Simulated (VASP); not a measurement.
## Cu3N: band structure with PBEsol

Crystal: Cu3N.

```xyz
4
Lattice="3.8070 0.0000 0.0000 0.0000 3.8070 0.0000 0.0000 0.0000 3.8070" Properties=species:S:1:pos:R:3 pbc="T T T"
Cu    0.0000    0.0000    1.9035
Cu    0.0000    1.9035    0.0000
Cu    1.9035    0.0000    0.0000
N     0.0000    0.0000    0.0000
```

```yaml
Program: VASP 6.6.1
Task: band structure
Functional: PBEsol
Potentials_or_basis: VASP PAW PBE potentials, release 64 (Cu, N)
Cutoff: 520 eV
k_mesh: 8 × 8 × 8
Occupations: gaussian, width 0.02 eV
Spin: no spin polarisation
Ladder: gaps
Further_INCAR_settings: ALGO = Normal; EDIFF = 1e-07
```

The pressure is -3.5 GPa, the band gap on the k mesh is 0.14 eV, indirect (least direct gap 0.68 eV) and the band gap along the path is 0.14 eV, indirect (least direct gap 0.68 eV).

Levels at the corners of the path, in eV from the valence-band top:
| point | band 16 | band 17 | band 18 | band 19 | band 20 | band 21 | band 22 | band 23 |
| --- | --- | --- | --- | --- | --- | --- | --- | --- |
| Γ | -1.83 | -1.83 | -1.83 | -1.79 | 1.00 | 5.27 | 5.27 | 6.57 |
| X | -2.19 | -1.83 | -1.42 | -1.42 | 1.56 | 3.31 | 6.76 | 7.17 |
| X | -2.19 | -1.83 | -1.42 | -1.42 | 1.56 | 3.31 | 6.76 | 7.17 |
| M | -2.14 | -1.08 | -1.08 | -0.69 | 0.14 | 3.55 | 4.82 | 4.82 |
| M | -2.14 | -1.08 | -1.08 | -0.69 | 0.14 | 3.55 | 4.82 | 4.82 |
| Γ | -1.83 | -1.83 | -1.83 | -1.79 | 1.00 | 5.27 | 5.27 | 6.57 |
| Γ | -1.83 | -1.83 | -1.83 | -1.79 | 1.00 | 5.27 | 5.27 | 6.57 |
| R | -1.87 | 0.00 | 0.00 | 0.00 | 0.75 | 0.75 | 0.75 | 6.06 |
| R | -1.87 | 0.00 | 0.00 | 0.00 | 0.75 | 0.75 | 0.75 | 6.06 |
| X | -2.19 | -1.83 | -1.42 | -1.42 | 1.56 | 3.31 | 6.76 | 7.17 |
| M | -2.14 | -1.08 | -1.08 | -0.69 | 0.14 | 3.55 | 4.82 | 4.82 |
| R | -1.87 | 0.00 | 0.00 | 0.00 | 0.75 | 0.75 | 0.75 | 6.06 |

It took 40 s on 1 thread of Intel(R) Xeon(R) 6975P-C (Granite Rapids), on a shared host, peak memory 0.2 GiB.

Caveat: the PAW data sets were made with another functional, which shifts forces and pressure a little.
